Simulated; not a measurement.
The system is La3AlN.

```
CELL_PARAMETERS angstrom
5.09752 0.00000 0.00000
0.00000 5.09752 0.00000
0.00000 0.00000 5.09752
ATOMIC_POSITIONS crystal
La 0.50000 0.00000 0.50000
La 0.00000 0.50000 0.50000
La 0.50000 0.50000 0.00000
Al 0.00000 0.00000 0.00000
N 0.50000 0.50000 0.50000
```

The cell comes from a database or a generator and needn't be the stable form of this composition.

* Program: an electronic-structure code
* Task: single point
* Functional: PBEsol
* Potentials or basis: built-in PAW
* Cutoff: 420 eV (not typed: the program's choice for these potentials)
* k mesh: 5 × 5 × 5
* Occupations: fermi-dirac, width 0.05 eV
* Spin: no spin polarisation

On this cell: pressure -2.6 GPa; largest force zero by symmetry; band gap on the k mesh none (metal or under the smearing width).

The same run follows on a disturbed copy (atoms moved at random, drawn with an rms of 0.05 Å):

```
CELL_PARAMETERS angstrom
5.09752 0.00000 0.00000
0.00000 5.09752 0.00000
0.00000 0.00000 5.09752
ATOMIC_POSITIONS crystal
La 0.49881 0.00094 0.49748
La 0.00001 0.49875 0.50748
La 0.50423 0.48808 0.99854
Al 0.99447 0.00300 0.00624
N 0.50324 0.51281 0.49629
```

What does the disturbed cell give?

The energy (extrapolated to zero smearing) moves by +5.6 meV/atom; pressure -2.6 GPa; largest force 0.368 eV/Å; band gap on the k mesh none (metal or under the smearing width).

Forces on the atoms (eV/Å):
```
La   0.016 -0.075 -0.009
La   0.043  0.157 -0.146
La  -0.059  0.291  0.101
Al   0.061 -0.027 -0.057
N   -0.061 -0.345  0.112
```

Stress tensor (GPa, compression positive):
```
-2.61 -0.03 -0.02
-0.03 -2.57 -0.02
-0.02 -0.02 -2.70
```

Caveats: the PAW data sets come from PBE, with cores solved anew for the run's functional, which leaves a small shift of forces and pressure.

Time and hardware: of two timed runs behind this (PBEsol single point; inputs of 5 atoms), the shorter took 3.4 s of wall time and the longer 24 s, on one thread of Intel Xeon at 2.3 GHz. Launch command: `dft run input.yaml --threads 1 --pin off --max-ram 3584MiB --backend cpu --events-out ev --progress --plain --runs-dir out`. The hosts were shared, so the times are rough. The program was a development build.
